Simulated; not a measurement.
## TlSn under strains and displacements

Theory: DFT PBEsol, scalar-relativistic, plane waves, PAW.

Plane waves to 420 eV, a k mesh through Γ of 14×14×8 on the computed 2-atom cell and Gaussian smearing (0.10 eV); no spin polarisation.

Reference cell:

```xyz
2
Lattice="2.7911 -1.7774 0.0000 2.7911 1.7774 0.0000 -1.2278 0.0000 5.8340" Properties=species:S:1:pos:R:3 pbc="T T T"
Tl    1.5273    0.0000    1.4178
Sn    2.8269    0.0000    4.4162
```

Each variant moves atoms of this cell by the vectors given, if any (Å), and then applies a symmetric strain (tensor components, Cartesian axes). The reference cell isn't relaxed at this level. Energies are per atom at zero smearing, counted from the lowest variant. Pressure is positive in compression.

1. strain (xx yy zz yz xz xy, %) 1.62 -1.45 -1.32 0.00 0.28 0.00; moves: Tl1 (-0.029, 0.000, -0.006); Sn2 (0.029, 0.000, 0.006)
2. strain (xx yy zz yz xz xy, %) 6.01 -3.15 5.69 0.00 -0.17 0.00; moves: Tl1 (-0.186, 0.000, -0.167); Sn2 (0.186, 0.000, 0.167)
3. strain (xx yy zz yz xz xy, %) 3.94 0.35 2.75 -1.17 -0.56 -0.25; moves: Tl1 (0.004, -0.015, -0.026); Sn2 (-0.004, 0.015, 0.026)
4. strain (xx yy zz yz xz xy, %) 2.75 5.10 -2.08 0.00 2.80 0.00; moves: Tl1 (-0.085, 0.000, -0.053); Sn2 (0.085, 0.000, 0.053)

(1) Order the variants by energy, lowest first.

(2) Order them by pressure, highest first.

Spin–orbit coupling is left out, which can shift energies with elements as heavy as these.

Answers

(1) 1 (0.0 meV/atom), 3 (42.2 meV/atom), 4 (45.3 meV/atom), 2 (109.2 meV/atom).

(2) 1 (-1.32 GPa), 2 (-2.41 GPa), 4 (-3.29 GPa), 3 (-3.71 GPa).

Time and hardware: 4 timed runs behind this (PBEsol single point; inputs of 2 atoms) took 22 to 66 s of wall time each, on one thread (processor not recorded). The program was a development build.
